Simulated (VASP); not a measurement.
A run of VASP 6.6.1:

INCAR

```
PREC = Accurate
ENCUT = 520
EDIFF = 1E-6
ISMEAR = -1
SIGMA = 0.05
LREAL = False
LASPH = True
NELM = 100
ALGO = Fast
ISIF = 2
LWAVE = False
LCHARG = False
GGA = PE
NBANDS = 31
```

File KPOINTS:

```
regular mesh
0
Gamma
  5 5 5
```

File POSCAR:

```
Tl3Cl
1.0
    5.1439633226      0.0000000000      0.0000000000
    0.0000000000      5.1439633226      0.0000000000
    0.0000000000      0.0000000000      5.1439633226
Tl Cl
3 1
Direct
    0.0000000000      0.5000000000      0.5000000000
    0.5000000000      0.0000000000      0.5000000000
    0.5000000000      0.5000000000      0.0000000000
    0.0000000000      0.0000000000      0.0000000000
```

Potentials or basis: VASP PAW PBE potentials, release 64 (Tl_d, Cl).

The run is started by

```bash
$ cat potpaw_PBE.64/Tl_d/POTCAR potpaw_PBE.64/Cl/POTCAR > POTCAR
$ mpirun -np 1 vasp_std > vasp.out
```

Hardware: 1 thread of AMD EPYC 9R14 (Zen 4), on a shared host.

Estimate the wall time of this run.

Wall time 25 s on 1 thread of AMD EPYC 9R14 (Zen 4), with other jobs on the host, peak memory 0.21 GiB. Counts: scf iterations 14, k points 10.
